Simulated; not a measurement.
All numbers below come from DFT PBE, scalar-relativistic, plane waves, PAW. Settings: cutoff 420 eV, Γ-centred meshes spaced at most about 0.3 Å⁻¹ (2π included), Gaussian smearing. No spin polarisation in the final relaxations.

Temperature and zero-point effects are left out.

Compare these two cells of AlP, each relaxed at this level.

A.

```
Al P
1.0
     0.00000    2.75340    2.75340
     2.75340    0.00000    2.75340
     2.75340    2.75340    0.00000
Al P
1 1
Direct
  0.00000 0.00000 0.00000
  0.75000 0.75000 0.75000
```

B.

```
Al P
1.0
     3.88762    0.00000    0.00000
    -1.94381    3.36678    0.00000
     0.00000    0.00000    6.38084
Al P
2 2
Direct
  0.33333 0.66667 0.00005
  0.66667 0.33333 0.50005
  0.33333 0.66667 0.37495
  0.66667 0.33333 0.87495
```

Problem. Which form is favoured at zero pressure, and by what margin per atom?

Solution. A is lower, by 3 meV/atom. A has the zinc blende type, space group F-43m (No. 216), 20.9 Å³/atom and a gap of 1.63 eV on its mesh; B has the wurtzite type, space group P6_3mc (No. 186), 20.9 Å³/atom and a gap of 1.96 eV. In A, Al has 4 P at 2.38 Å; around P lie 4 Al at 2.38 Å. In B, Al is surrounded by 4 P at 2.38–2.39 Å; around P lie 4 Al at 2.38–2.39 Å. Origin: A is a cell as deposited in COD, relaxed; B is a Materials Project cell, relaxed.

Kohn–Sham gaps at this level usually fall short of measured ones.

Timing: of two of the runs behind this (PBE cell relaxation; inputs of 2 to 4 atoms), the shorter needed 8.1 s of wall time and the longer 34 s, on one thread of Intel Xeon at 2.7 GHz. Launch command: `dft run input.yaml --threads 1 --pin off --max-ram 2560MiB --backend cpu --events-out ev --progress --plain --runs-dir out`. The hosts were shared, so the times are rough. The program was a development build.
